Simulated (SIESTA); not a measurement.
TaAu in SIESTA: convergence with EnergyShift

Slab: TaAu, a slab with vacuum.

```xyz
6
Lattice="2.9136 0.0000 0.0000 0.0000 2.9136 0.0000 0.0000 0.0000 25.2466" Properties=species:S:1:pos:R:3 pbc="T T T"
Ta    1.4568    1.4568    7.5000
Au    0.0000    0.0000    9.5493
Ta    1.4568    1.4568   11.5987
Au    0.0000    0.0000   13.6480
Ta    1.4568    1.4568   15.6973
Au    0.0000    0.0000   17.7466
```

* Program: SIESTA 5.4.2
* Task: single point
* Functional: PBE
* Potentials or basis: PseudoDojo 0.4 standard (PBE files)
* Basis: DZP (energy shift 0.05 Ry; two zetas on semicore shells)
* Grid cutoff: 800 Ry
* Energy shift: 0.05 Ry
* k mesh: 7 × 7 × 1
* Occupations: fermi-dirac, width 0.05 eV
* Spin: no spin polarisation

These are the settings of the first run; the series varies EnergyShift, with any setting tied to it.

Hardware: 1 thread of Intel(R) Xeon(R) 6975P-C (Granite Rapids) (shared host).

| EnergyShift | energy less the tightest run, at zero smearing (meV/atom) | largest force (eV/Å) | SCF cycles | CPU time (s) | peak memory (GiB) |
| --- | --- | --- | --- | --- | --- |
| 0.05 | 4293.14 | 2.304 | 29 | 55 | 0.42 |
| 0.03 | 2272.14 | 1.127 | 27 | 63 | 0.45 |
| 0.02 | 1418.62 | 0.631 | 22 | 63 | 0.48 |
| 0.01 | 644.01 | 0.299 | 20 | 79 | 0.54 |
| 0.005 | 281.30 | 0.283 | 20 | 110 | 0.61 |
| 0.003 | 136.62 | 0.323 | 19 | 130 | 0.67 |
| 0.002 | 64.00 | 0.345 | 19 | 160 | 0.72 |
| 0.001 | 0.00 | 0.325 | 21 | 230 | 0.81 |

Not settled before the last step: the energy (to 1 meV/atom), the largest force (to 0.005 eV/Å). The tightest run that finished is the yardstick and may itself not be fully converged.

Caveat, for the tightest run too: the basis of atomic orbitals isn't converged, which shifts pressures, moduli and gaps. Spin-orbit coupling is left out, which matters for the levels of Au, Ta.
